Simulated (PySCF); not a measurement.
**PBE/def2-SVPD run of CHF3 (trifluoromethane)**

What is the energy change on altering one bond length of CHF3 (trifluoromethane) at PBE/def2-SVPD? Input form: a Python script.

Program for the calculation: PySCF 2.14.0.

1 further run of the same task is left out (set aside as unsound or not needed).

**Measured values to compare with.**

NIST CCCBDB quotes, for the gas: dipole moment 1.65 D.

The runs below are set against these values where they give the same quantity.

### Step 1. Starting point

CHF3: 5 atoms, total charge 0, spin state singlet. As SMILES, `FC(F)F`. The shape is that of a PBE0-D4/def2-TZVP optimisation.

Bond lengths: F1–C2 1.331 Å, C2–F3 1.331 Å, C2–F4 1.331 Å, C2–H5 1.093 Å. Angles: F1–C2–F3 108.5°, F1–C2–F4 108.5°, F3–C2–F4 108.5°, F1–C2–H5 110.4°, F3–C2–H5 110.4°, F4–C2–H5 110.4°.

### Step 2. A single-point energy at PBE/def2-SVPD

Contents of job.py:

```python
from pyscf import gto, dft

molecule = gto.M(
    atom=[
    ('F', (-0.668650, -0.329700, 1.079190)),
    ('C', (0.019500, 0.056360, 0.006820)),
    ('F', (1.047350, -0.773770, -0.157470)),
    ('F', (-0.772570, -0.035090, -1.059420)),
    ('H', (0.374370, 1.082210, 0.130870)),
],
    charge=0,
    verbose=3,
    basis='def2-svpd',
    max_memory=1860,
)

ks = dft.RKS(molecule)
ks.xc = 'pbe'
ks.conv_tol = 1e-10
ks.grids.level = 5
ks.kernel()
if not ks.converged:
    ks = ks.newton().run(ks.mo_coeff, ks.mo_occ)

e_tot = ks.e_tot
print('E(%s) = %.9f' % ('PBE', e_tot))
```

Command:

```console
$ OMP_NUM_THREADS=1 python job.py
```

Standard output:

```text
converged SCF energy = -337.682513136221
E(PBE) = -337.682513136
```

Run time: 13 s. Hardware: 1 thread of Arm Neoverse V1, shared host; peak memory 0.48 GiB.

### Step 3. The distorted shape at the same level

Contents of job.py:

```python
from pyscf import gto, dft

mol = gto.M(
    atom='''
F     -2.068273    -2.949273     1.758076
C     -0.767858    -2.219725    -0.268409
F      1.174497    -3.788444    -0.578872
F     -2.264653    -2.392541    -2.283311
H      0.707457     2.045081     0.247308
''',
    basis='def2-svpd',
    max_memory=1860,
    spin=0,
    charge=0,
    verbose=4,
    unit='bohr',
)

calc0 = dft.RKS(mol)
calc0.xc = 'pbe'
calc0.grids.level = 5
calc0.conv_tol = 1e-10
calc0.kernel()
if not calc0.converged:
    calc0 = calc0.newton().run(calc0.mo_coeff, calc0.mo_occ)

energy = calc0.e_tot
print(f'total energy: {energy:.8f} hartree')
```

Command:

```console
$ OMP_NUM_THREADS=1 python job.py
```

Standard output:

```text
PySCF version 2.14.0

[... 82 lines left out ...]
converged SCF energy = -337.521101707776
total energy: -337.52110171 hartree
```

It took 17 s on 1 thread of Arm Neoverse V1, shared host; peak memory 0.48 GiB.

### Step 4. Summary of results

At PBE/def2-SVPD:

| quantity | value |
| --- | --- |
| first shape: total energy | -337.68251 Eh |
| first shape: dipole moment | 1.50 D |
| first shape: HOMO energy | -9.62 eV |
| first shape: LUMO energy | 0.15 eV |
| first shape: HOMO–LUMO gap | 9.77 eV |
| distorted shape: total energy | -337.52110 Eh |
| distorted shape: dipole moment | 0.18 D |
| distorted shape: HOMO energy | -7.20 eV |
| distorted shape: LUMO energy | -4.95 eV |
| distorted shape: HOMO–LUMO gap | 2.25 eV |
| energy change with the C2–H5 bond stretched from 1.093 to 2.404 Å | 4.392 eV |

One bond (distorted shape) is far stretched, which a spin-restricted single reference describes badly; a broken-symmetry solution may lie lower. With the C2–H5 bond stretched from 1.093 to 2.404 Å the energy rises by 4.39 eV (101 kcal/mol). The first shape isn't relaxed at this level, so the change isn't measured from a minimum. A restricted reference can't describe the breaking bond well at this length. Mulliken charges (first shape) run from -0.33 on F1 to +1.31 on C2; in a basis this large or diffuse they mean little. The measured dipole moment is 1.65 D (NIST CCCBDB); the computed value is 0.15 D (9 %) too low. Mulliken charges (distorted shape) run from -0.28 on F1 to +0.73 on C2; in a basis this large or diffuse they mean little.
